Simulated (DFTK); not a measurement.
## TaRu under changes of volume

One of the cells (16.185 Å³/atom); the others are scaled copies at fixed shape and fractional positions:

```
Ta Ru
1.0
     3.18700    0.00000    0.00000
     0.00000    3.18700    0.00000
     0.00000    0.00000    3.18700
Ta Ru
1 1
Direct
  0.50000 0.50000 0.50000
  0.00000 0.00000 0.00000
```

```yaml
Program: DFTK 0.8.2
Functional: PBEsol
Potentials_or_basis: dojo.nc.sr.pbesol.v0_4_1.standard.upf (PBEsol)
Cutoff: 1143 eV
k_mesh: 8 × 8 × 8
Occupations: fermi-dirac, width 0.05 eV
Spin: no spin polarisation
```

```tsv
volume (Å³/atom)	energy over the lowest point (meV/atom)	pressure (GPa)
15.214	?	?
15.538	0.00	-0.4
15.861	6.47	-5.8
16.185	23.09	-10.5
16.509	48.80	-14.8
16.833	82.61	-18.6
17.156	123.67	-22.0
```

Problem. What does the run at 15.214 Å³/atom give?

Solution. Energy over the lowest point 4.90 meV/atom; pressure 5.5 GPa.

Worked out: A Birch-Murnaghan fit of order 3 (a polynomial in V^(-2/3)) to the other rows has its minimum at 15.51 Å³/atom, just outside them, with B0 = V·E''(V) = 269 GPa and B' = 4.2. It gives 4.75 meV/atom at 15.214 Å³/atom, against the run's 4.90, and -dE/dV = 5.3 GPa, against 5.5.

Energies are extrapolated to zero smearing.

Run times: 7 timed runs behind this (PBEsol single point; inputs of 2 atoms) took 57 to 66 s of wall time each (median 64 s), on one thread of Intel Xeon at 2.7 GHz. Launch command: `julia --threads=1 run.jl`. The hosts were shared with other jobs.
